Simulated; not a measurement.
**SrGa₂H₂: single run**

Run with:

```bash
dft run input.yaml --threads 1 --pin off --max-ram 2560MiB --backend cpu --events-out ev --progress --plain --runs-dir out
```

The input file (plane waves):

```yaml
crystal:
  lattice:
    - [2.202881, 3.8155, 0.0]
    - [-2.202881, 3.8155, 0.0]
    - [0.0, 0.0, 4.712437]
  atoms:
    - { symbol: Ga, position: [0.3333, 0.3334, 0.4656] }
    - { symbol: Ga, position: [0.6667, 0.6666, 0.5344] }
    - { symbol: H, position: [0.3333, 0.3334, 0.1067] }
    - { symbol: H, position: [0.6667, 0.6666, 0.8933] }
    - { symbol: Sr, position: [0.0, 0.0, 0.0] }
  symmetry: { tolerance: 0.0003 }
kpoints:
  mp_grid: { grid: [5, 5, 4], shift: [0, 0, 0] }
magnetization:
  spin_polarized: false
scf:
  occupations: { method: cold, width: 0.0381 }
  eigensolver: { kind: davidson }
hamiltonian:
  pseudopotentials: { kind: paw }
  xc: r2scan
basis:
  ecutwfc: 500
output:
  forces: true
  stress: true
  eigenvalues: true
```

Origin of the cell: a database entry, scaled a little.

Output (shortened):

```
Warning: the atoms were moved onto the symmetric positions of the space group found under crystal.symmetry.tolerance 3.0e-4 (fractional; no operation is sought that the atoms, as they stand i […]
Pseudopotentials: kind: paw
Pseudopotential: Ga, paw, valence charge 13, recommended cutoff 500 eV (meta_gga), Ga.paw
Pseudopotential: H, paw, valence charge 1, recommended cutoff 500 eV (meta_gga), H.paw
Pseudopotential: Sr, paw, valence charge 10, recommended cutoff 500 eV (meta_gga), Sr.paw
Functional definition: r2SCAN
  exchange = r2scan_x(k0 = k0, k1 = k1, a1 = a1)
  correlation = r2scan_c
Crystal: 5 atoms, lattice volume = 79.217 Å³
Basis set: ecut = 500 eV, 1973 PW (Γ), exchange–correlation on 144×144×144 points (64 copies of the dense FFT grid, shifted against one another)
Bands: 24, of which v1, the nominal top of the filled ones, is band 19 counted from 1 (18 counted from 0)
[… 11 lines left out …]
Initial density: superposition of atomic densities (neutral atoms: chi_scale 0, normalization atom), corrected by the library's trained network
Functional: x = r2scan, c = r2scan; τ floored in thin density (d = 2e-4 eV/Å³)
SCF iter   1: F=—  HF=-11170.037270 eV  Δρ=6.86e-3  dr2=4.02e-2  dr2_τ=1.19e-2
SCF iter   2: F=—  HF=-11170.079903 eV  S|Δr|=    0.00e0  Δρ=2.58e-3  dr2=8.18e-3  dr2_τ=2.15e-4  defer=4
SCF iter   3: F=—  HF=-11170.078498 eV  S|Δr|=    0.00e0  Δρ=1.66e-3  dr2=3.39e-3  dr2_τ=7.35e-5  defer=1
SCF iter   4: F=—  HF=-11170.078348 eV  S|Δr|=    0.00e0  Δρ=6.00e-4  dr2=1.59e-4  dr2_τ=1.15e-5
SCF iter   5: F=—  HF=-11170.078304 eV  S|Δr|=    0.00e0  Δρ=1.66e-4  dr2=1.85e-5  dr2_τ=5.70e-7
SCF iter   6: F=—  HF=-11170.078309 eV  S|Δr|=    0.00e0  Δρ=3.13e-5  dr2=9.11e-7  dr2_τ=3.87e-8
SCF iter   7: F=-11170.078309 eV  HF=-11170.078309 eV  S|Δr|=    0.00e0  Δρ=1.36e-5  dr2=8.79e-8  dr2_τ=2.41e-9
the search or the solves at the SCF's close seem to have found levels that the self-consistency loop had missed (the run counts 1). By its estimate they hold under 1e-12 electrons; where the […]
SCF 1 converged in 7 iterations: F = -11170.078309 eV  dr2 = 8.79e-8
SCF converged after 7 iterations
Stability not checked: this state was not tested for a lower state beside it, because cold or Methfessel-Paxton smearing, or corrected tetrahedra, fill the levels in a way that the test cannot read (fill_not_monotonic; […]
Free energy (F): -11170.078309 eV
Harris-Foulkes:  -11170.078309 eV  (|F-HF|=7.69e-8)
Internal energy: -11170.077542 eV  (E = F + TS)
E sigma→0 (E₀):  -11170.078053 eV
Entropy (-TS):   -0.000767 eV (-0.153 meV/atom)
Fermi energy:    8.699330 eV
--- Per-component energies (eV) ---
  E_band       = -215.363953
  E_kinetic    = 503.889699
  E_local      = -4852.823594  (includes V_loc(G=0)·N_el)
  E_nonlocal   = 1052.999877
  E_hartree    = 2136.167287
  E_xc         = -308.008340
  E_vxc        = -324.224594  (∫ρ·V_xc dr)
  E_paw        = -6719.599648  (= ΣΔE_a)
  E_vpaw       = -884.585088  (= ΣTr[D̂ρ^β])
  E_aug_tail   = -0.000917  (compensation charges beyond the density's cutoff)
  E_vtau       = 17.024354  (kinetic-family band-sum trace: ∫τ·v_τ [+ j·A + Jᵃ·Aᵃ] dr)
  E_ewald      = -2981.249729
  E_core_change = -1.452176  (= ΣΔE_core)
  E_smearing   = -0.000767  (= −TS)
  Σ components = -11170.078309   (vs F -11170.078309, Δ=0.00e0)
--- Forces (eV/Å), atoms counted from 1 ---
  atom   1  Ga     0.000000     0.000000    -0.166563
  atom   2  Ga    -0.000000    -0.000000     0.166563
  atom   3  H      0.000000    -0.000000     0.080122
  atom   4  H     -0.000000     0.000000    -0.080122
  atom   5  Sr    -0.000000     0.000000     0.000000
  max |Σ_I F_I| component: 2.78e-17 eV/Å
--- Stress (GPa, compression-positive) ---
       -1.195978      -0.000000      -0.000000
       -0.000000      -1.195978      -0.000000
       -0.000000      -0.000000      -0.792415
  P = ⅓ Tr σ = -1.0615 GPa (-10.615 kbar)
```

Caveats: the k mesh is coarse if the cell is a metal.

Time: 8.4 s on 1 thread of Arm Neoverse V1, with other jobs on the host, peak memory 0.54 GiB, from the program's own first density.
